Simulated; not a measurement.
# A run on Ca₂MgWO₆

```yaml
crystal:
  lattice:
    - [5.4199, 0.0, 0.0]
    - [0.0, 5.5479, 0.0]
    - [-5.4075124891, 0.0, 7.7146900547]
  atoms:
    - { symbol: Ca, position: [0.7639983978, 0.9496245918, 0.7522966816] }
    - { symbol: Ca, position: [0.2360016022, 0.4496245918, 0.7477033184] }
    - { symbol: Ca, position: [0.2360016022, 0.0503754082, 0.2477033184] }
    - { symbol: Ca, position: [0.7639983978, 0.5503754082, 0.2522966816] }
    - { symbol: Mg, position: [0.0, 0.5, 0.0] }
    - { symbol: Mg, position: [0.0, 0.0, 0.5] }
    - { symbol: W, position: [0.5, 0.0, 0.0] }
    - { symbol: W, position: [0.5, 0.5, 0.5] }
    - { symbol: O, position: [0.1682127989, 0.1958315648, 0.9549993672] }
    - { symbol: O, position: [0.8317872011, 0.6958315648, 0.5450006328] }
    - { symbol: O, position: [0.8317872011, 0.8041684352, 0.0450006328] }
    - { symbol: O, position: [0.1682127989, 0.3041684352, 0.4549993672] }
    - { symbol: O, position: [0.2574746116, 0.7148905505, 0.9494155608] }
    - { symbol: O, position: [0.7425253884, 0.2148905505, 0.5505844392] }
    - { symbol: O, position: [0.7425253884, 0.2851094495, 0.0505844392] }
    - { symbol: O, position: [0.2574746116, 0.7851094495, 0.4494155608] }
    - { symbol: O, position: [0.649276438, 0.9716993613, 0.2407353974] }
    - { symbol: O, position: [0.350723562, 0.4716993613, 0.2592646026] }
    - { symbol: O, position: [0.350723562, 0.0283006387, 0.7592646026] }
    - { symbol: O, position: [0.649276438, 0.5283006387, 0.7407353974] }
kpoints:
  mp_grid: { grid: [5, 4, 3] }
scf:
  occupations: { method: fermi_dirac, width: 0.02 }
  max_iter: 100
hamiltonian:
  xc: pbe
  pseudopotentials: { kind: nc }
output:
  forces: true
  stress: true
  populations: true
  efg:
    quadrupole_moments_barn: { Ca: -0.0408, Mg: 0.1994, O: -0.02558 }
    contact_densities: true
magnetization:
  spin_polarized: true
  spin_orbit: true
```

```sh
dft run input.yaml --threads 1 --pin off --max-ram 3072MiB --backend cpu --events-out ev --progress --plain --runs-dir out
```

(1) What happens when this input is run?

Results:

(1) The program refused the input. The input holds spin-orbit coupling on scalar files. The program says:

```
Error: 3 input errors — fix all and re-run
  1. inconsistent input (magnetization.spin_orbit, magnetization.noncollinear): true requires noncollinear: true — spin–orbit coupling acts on 2-spinor wavefunctions; set both flags
  2. inconsistent input (magnetization.spin_orbit, hamiltonian.pseudopotentials.kind): true requires a fully-relativistic hamiltonian.pseudopotentials.kind (nc_fr or paw_fr), or kind: all_electron without datasets and paw, which then solves Dirac's equation on LAPW. paw_fr resolves this project's PAW files (source: dft) by j as it reads them
```

Against a sound input the change was `magnetization`: not typed → {spin_polarized: true, spin_orbit: true}; `hamiltonian.pseudopotentials`: {kind: paw} → {kind: nc}; `scf.max_iter`: not typed → 100.

With the sound settings the run converges and gives V_zz (10²¹ V/m²) Ca -2.15 (η 0.17), Mg -0.23 (η 0.81), W -3.10 (η 0.68), O9 -1.29 (η 0.37), O13 -1.46 (η 0.46), O17 1.08 (η 0.72); a site carries the number of its first atom in the input. These hold for the positions as typed, which a relaxation reached. Without spin–orbit coupling the gradients at and beside W can be off by some per cent, at some sites by more.
